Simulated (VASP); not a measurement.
Crystal: Mn.

```
Mn
1.0
    -1.54050    1.54050    1.54050
     1.54050   -1.54050    1.54050
     1.54050    1.54050   -1.54050
Mn
1
Direct
  0.00000 0.00000 0.00000
```

This isn't the form of Mn at room conditions, which is a 58-atom cubic cell.

Base run:

* Program: VASP 6.6.1
* Functional: PBE
* Potentials or basis: VASP PAW PBE potentials, release 64 (Mn_GW)
* Cutoff: 550 eV
* k mesh: 12 × 12 × 12
* Occupations: gaussian, width 0.1 eV
* Spin: collinear spin, ferromagnetic start
* Starting moments: [4.0] μB

Its results: band gap on the k mesh none (metal or under the smearing width); pressure -34.5 GPa; net moment 1.48 μB per cell; site moments Mn +1.48 μB.

**Question.** The run is repeated on the same cell with these changes: further incar settings from ALGO = Fast; EDIFF = 1.00e-06; NBANDS = 14 to ALGO = Fast; EDIFF = 1e-07. What comes out?

**Answer.** Band gap on the k mesh none (metal or under the smearing width); pressure -10.1 GPa; net moment 3.09 μB per cell; site moments Mn +3.00 μB.

Caveats: the pressure on the cell as given is tens of GPa (some runs).

Time and hardware: of two timed runs behind this (PBE single point), the shorter took 89 s of wall time and the longer 5.2 min, on one MPI rank of Intel Xeon Platinum 8375C (Ice Lake). The hosts were shared with other jobs.
